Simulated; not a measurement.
# SiO₂: how the phase sets the permittivity

Plane-wave DFT, PBEsol, scalar-relativistic PAW potentials, cutoff 420 eV, no spin-orbit coupling; no spin polarisation. Each structure of SiO₂ was relaxed within its symmetry; other phases aren't compared here. ε∞ and ε0 (at fixed strain) come from linear response and are means of the diagonal. Not matched here to a measured phase: Imma.

| space group | atoms in cell | V (Å³/atom) | gap on mesh (eV) | ε∞ | lowest optical mode at Γ (cm⁻¹) |
| --- | --- | --- | --- | --- | --- |
| Imma | 12 | 18.73 | 5.50 | 1.97 | 62i |
| Ima2 | 12 | 18.07 | 5.72 | 2.01 | 76 |
| I-42d | 6 | 15.18 | 5.81 | 2.24 | 132 |

Question: Order them by energy. Which have a polar axis, which are stable at Γ, and what static permittivity does each have?

Answer: I-42d 0 meV/atom, no unique polar axis, stable at Γ, ε0 = 3.9; Ima2 7 meV/atom, polar space group, stable at Γ, ε0 = 3.4; Imma 11 meV/atom, no unique polar axis, unstable at Γ, so no ε0. A polar space group allows a spontaneous polarisation; whether it can be switched wasn't computed. Without a unique polar axis or an inversion centre, and so allowed to be piezoelectric but not ferroelectric: I-42d. Stability at Γ doesn't rule out soft modes elsewhere in the zone; Kohn–Sham gaps are too small and ε∞ as a rule too large. In thin films and nanowires, surface energy, strain and dopants can hold a phase that lies tens of meV per atom above the lowest. Meshes differ between cells, which leaves about 2 meV/atom open.

Cost: about 99 core-minutes for the runs cited, on Intel Xeon Platinum 8259CL (Skylake/Cascade Lake), Arm Neoverse V1, Arm Neoverse V2 (shared hosts).